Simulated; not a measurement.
**Al₂O₃: work and stress of cleavage**

Computed with an electronic-structure code, DFT LDA, scalar-relativistic, plane waves, PAW. Cutoff 420 eV, Γ-centred 5×5×3 k-points, Gaussian smearing of 0.05 eV. No spin polarisation. Energies are free energies at this smearing, counted from the undisturbed cell; pressure is positive in compression.

The starting cell (relaxed at this level; this form isn't the usual structure):

```
Al O
1.0
    -4.33002   -2.84511   -0.03070
     2.10523    0.00000   -4.58901
     4.33002   -8.53534    0.03070
Al O
8 12
Direct
  0.70673 0.41937 0.92830
  0.20673 0.41937 0.42830
  0.79327 0.58063 0.35500
  0.29327 0.58063 0.85500
  0.79839 0.91937 0.01996
  0.29839 0.91937 0.51996
  0.70161 0.08063 0.26334
  0.20161 0.08063 0.76334
  0.51650 0.65064 0.98003
  0.01650 0.65064 0.48003
  0.02120 0.75000 0.91285
  0.52120 0.75000 0.41285
  0.87432 0.84936 0.19409
  0.37432 0.84936 0.69409
  0.98350 0.34936 0.30327
  0.48350 0.34936 0.80327
  0.47880 0.25000 0.37045
  0.97880 0.25000 0.87045
  0.62568 0.15064 0.08921
  0.12568 0.15064 0.58921
```

The cut lies on the cell's a–b face, a (1 -1 0) plane (indices in the standard cell, whose axes needn't be the Cartesian ones shown) of area 24.57 Å², between layers 0.37 Å apart. Vector c is lengthened by d along the normal with the atoms' Cartesian places fixed: one unrelaxed cut a cell. The traction is positive where the two halves pull on each other.

```csv
d (Å),energy (J/m²),traction (GPa)
-0.30,1.09,-85.0
-0.15,0.23,-33.3
0.00,0.00,0.0
0.25,0.42,28.9
0.50,1.29,39.3
0.75,2.30,40.5
1.00,3.28,37.4
1.50,4.90,27.1
2.00,5.99,16.2
3.00,6.86,3.9
4.50,7.11,0.5
6.00,7.14,0.1
```

Question: What are the work of separation and the cleavage stress, and do they fit the universal binding curve?

Answer: The energy levels off near W ≈ 7.14 J/m² (the traction is down to 0.1 GPa), the energy of the two unrelaxed faces, 3.57 J/m² each on average. The largest sampled traction is 40.5 GPa at d = 0.75 Å, and a parabola through it and its two neighbours peaks at σ_max ≈ 40.6 GPa, d ≈ 0.69 Å. The curve E = W[1 − (1 + d/ℓ)exp(−d/ℓ)] peaks in traction at d = ℓ with σ_max = W/(eℓ); with 1 J/m² per Å = 10 GPa this W and σ_max give ℓ = 0.65 Å. A parabola through that curve at the same three d peaks at 0.67 Å, against 0.69 Å here, a fair fit. The cut parts unlike faces (O and Al); in an ionic crystal that makes them polar, and the energy then depends on the thickness of the slab. The opened faces are metallic here, and spin polarisation, left out, could lower W. Real crystals break at far lower stress, because cracks concentrate it, and on the plane of lowest W, which needn't be this one.

The cut is rigid; relaxing the faces lowers these energies and usually the stresses.

The gap closes along the scan, which can put kinks into the curve.

Cost: 12 runs of about 12 core-minutes in all, on Oxide Virtual Turin-like Processor (Zen 5) (shared hosts).